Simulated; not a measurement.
Runs of the program on WSeS. The cell holds a slab with vacuum, 6 atoms: a = 3.248 Å, b = 3.248 Å, c = 22.773 Å, α = 90.00°, β = 90.00°, γ = 120.00°.

```csv
task,level,potentials or basis,k mesh,cutoff (eV),smearing,basis error allowed,mesh quality,gap on the mesh (eV),largest force (eV/Å)
dielectric tensor,PBEsol,all-electron PAW datasets made for the crystal,9 × 9 × 2,360,fixed,-,not flagged,0.79,-
phonons,PBEsol,"all-electron LAPW, scalar-relativistic",9 × 9 × 2,315,fermi-dirac 0.05 eV,0.002 eV/atom,not flagged,0.79,0.12
band structure,r2SCAN,"all-electron LAPW, scalar-relativistic",9 × 9 × 2,290,fermi-dirac 0.05 eV,0.002 eV/atom,not flagged,(a),0.02
band structure,LDA,"all-electron LAPW, scalar-relativistic",9 × 9 × 2,290,fermi-dirac 0.05 eV,0.002 eV/atom,not flagged,0.80,(b)
band structure,PBEsol,"all-electron LAPW, scalar-relativistic",9 × 9 × 2,290,fermi-dirac 0.05 eV,0.002 eV/atom,not flagged,0.79,0.12
single point,PBEsol,"all-electron LAPW, scalar-relativistic",5 × 5 × 2,290,fermi-dirac 0.03 eV,0.002 eV/atom,coarse,1.59,0.13
single point,PBEsol,"all-electron LAPW, scalar-relativistic",9 × 9 × 2,315,fermi-dirac 0.05 eV,0.001 eV/atom,not flagged,0.79,0.12
```

Alike in all rows: no spin polarisation; cell as given.

Problem. Fill in the values left out.

Solution. (a) 0.88; (b) 0.39.

Caveats: some runs use coarse meshes; spin-orbit coupling is left out, which moves the levels of the heavy elements.

A k mesh can miss the band edges, and the runs leave out spin-orbit coupling on Se, W.

Not every run made on this cell is shown here.

Timing: 7 timed runs behind this needed 20 s to 15 min of wall time each (median 3.1 min), on 4 threads of Arm Neoverse V1 or Intel Xeon 6975P-C (Granite Rapids). Among them: PBEsol single point (2 runs, 6 atoms), 20 s to 2.3 min each; r2SCAN band structure (6 atoms), 3 min; LDA band structure (6 atoms), 3.1 min; PBEsol band structure (6 atoms), 3.2 min; PBEsol phonon run, 15 min. Each time covers all that its run computed. The hosts were shared with other jobs. The program was a development build.
